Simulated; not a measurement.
**Compressing YOs2Si2: a fit and a missing row**

YOs2Si2, I4/mmm, a = 4.165 Å, c = 9.616 Å. The structure is a COD entry; whether it is the stable form wasn't checked. The program: r2SCAN, PAW, 500 eV, Γ-centred 12×12×12 mesh on 5 atoms, Gaussian smearing 0.10 eV; no spin polarisation. Shape and atoms are relaxed at each volume; pressure is positive in compression.

```tsv
V (Å³/atom)	P (GPa)
14.683	?
15.183	21.05
15.684	12.76
16.184	5.79
16.685	0.00
17.185	-4.78
17.686	-8.66
18.353	-12.65
```

Take V0 = 16.685 Å³/atom, fit the third-order Birch–Murnaghan form to the other rows, and predict the missing pressure.

With the Eulerian strain f = ½[(V0/V)^(2/3) − 1] and y = P/[3f(1 + 2f)^(5/2)], the form is the line y = B0 + 1.5 B0 (B0′ − 4) f. Rows (f, y): 0.03245, 184.8; 0.02105, 182.3; 0.01027, 178.6; -0.00975, 171.7; -0.01905, 167.0; -0.03077, 160.6. Means f = 0.0007000, y = 174.17; Σ(Δf)² = 0.003003, ΣΔfΔy = 1.140; the slope is their ratio. y = 173.9 + 379.5 f GPa, so B0 = 173.9 GPa and B0′ = 4 + 2 × (379.5)/(3 × 173.9) = 5.45. At V = 14.683, f = 0.04447, y = 190.78 and P = 31.49 GPa. The run gave 30.85 GPa, so the fit is 0.64 GPa too high, 1.5 % of the span of the series, against an rms of 0.09 GPa on the fitted rows. The row lies outside the fitted range. The points of y bend away from a line: a fourth-order term fitted to them gives P = 30.81 GPa at this row's volume (the line 31.49, the run 30.85).

Spin–orbit coupling is left out, which can shift energies with elements as heavy as these.

Wall times with 5 atoms in the input, where recorded: r2SCAN fixed-volume relaxation (7 runs), 3.2 to 3.8 min each; r2SCAN cell relaxation, 4 min. They ran on one thread of Arm Neoverse V1. Launch command: `dft run input.yaml --threads 1 --pin off --max-ram 2560MiB --backend cpu --events-out ev --progress --plain --runs-dir out`. This isn't a like-for-like benchmark. The hosts were shared, and the program was a development build.
